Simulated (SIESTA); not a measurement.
Crystal: TiRh.

```
Rh Ti
1.0
     2.98800    0.00000    0.00000
     0.00000    2.98800    0.00000
     0.00000    0.00000    3.35000
Rh Ti
1 1
Cartesian
  0.0000 0.0000 0.0000
  1.4940 1.4940 1.6750
```

| Quantity | Value |
| --- | --- |
| Program | SIESTA 5.4.2 |
| Task | single point |
| Functional | PBE |
| Potentials or basis | PseudoDojo 0.4 standard (PBE files) |
| Basis | DZP (energy shift 0.003 Ry; two zetas on semicore shells) |
| Grid cutoff | 800 Ry |
| Energy shift | 0.003 Ry |
| k mesh | 9 × 9 × 8 |
| Occupations | fermi-dirac, width 0.05 eV |
| Spin | no spin polarisation |

On this cell: pressure 1.4 GPa; largest force under 0.003 eV/Å; band gap on the k mesh none (metal or under the smearing width).

The same run follows on a disturbed copy (atoms moved at random, drawn with an rms of 0.05 Å):

```
Rh Ti
1.0
     2.98800    0.00000    0.00000
     0.00000    2.98800    0.00000
     0.00000    0.00000    3.35000
Rh Ti
1 1
Direct
  0.99333 0.00013 0.00863
  0.48819 0.50090 0.50897
```

Question: What does the disturbed cell give?

Answer: The energy (extrapolated to zero smearing) moves by +0.3 meV/atom; pressure 1.4 GPa; largest force 0.075 eV/Å; band gap on the k mesh none (metal or under the smearing width).

Forces on the atoms (eV/Å):
```
Rh  -0.074  0.011  0.007
Ti   0.071 -0.011 -0.006
```

Stress tensor (GPa, compression positive):
```
 0.60  0.00 -0.01
 0.00  0.71  0.00
-0.01  0.00  2.90
```

Caveats: the basis of atomic orbitals isn't converged, which shifts pressures, moduli and gaps.

Of two timed runs behind this (PBE single point; inputs of 2 atoms), the shorter took 92 s of wall time and the longer 99 s, on one thread of Arm Neoverse V1. Launch command of the longer: `siesta TiRh.fdf > TiRh.out 2>&1`. The hosts were shared, so the times are rough.
